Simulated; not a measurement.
A plane-wave DFT run (scalar-relativistic PAW potentials unless the input names others): input and command.

```yaml
crystal:
  lattice:
    - [4.1205401483, 0.0, 0.0]
    - [0.0, 4.1205401483, 0.0]
    - [0.0, 0.0, 4.1205401483]
  atoms:
    - { symbol: K, position: [0.5, 0.5, 0.5] }
    - { symbol: Mn, position: [0.0, 0.0, 0.0], spin: 4.62 }
    - { symbol: F, position: [0.5, 0.0, 0.0] }
    - { symbol: F, position: [0.0, 0.5, 0.0] }
    - { symbol: F, position: [0.0, 0.0, 0.5] }
basis:
  ecutwfc: 420
kpoints:
  mp_grid: { grid: [6, 6, 6] }
hamiltonian:
  xc: pbe
scf:
  occupations: { method: fermi_dirac, width: 0.3 }
  n_extra_bands: 0
  max_iter: 80
output:
  forces: true
  eigenvalues: true
  stress: true
magnetization:
  spin_polarized: true
```

```bash
dft run input.yaml --threads 1 --pin off --max-ram 2560MiB --backend cpu --events-out ev --progress --plain --runs-dir out
```

Will this input run?

The program refuses it, because of too few bands (scf.n_extra_bands: not typed → 0). Also changed, but not at fault: scf.occupations: {"method": "gaussian", "width": 0.02} → {"method": "fermi_dirac", "width": 0.3}. With the sound run's settings it is accepted.

Abridged log:
```
Error: inconsistent input (scf.n_extra_bands): n_bands = 23 cannot host the net starting moment |Σ_I m_I| = 4.6200 μB: with N_el = 45 the majority spin channel must hold (N_el + |M|)/2 = 24.8100 electrons at no more than one per band — at least 25 bands (23 bands cap the reachable moment at 2·n_bands − N_el = 1.0000 μB); raise scf.n_extra_bands until at least 25 bands are solved (omitted, it auto-derives to 32)
```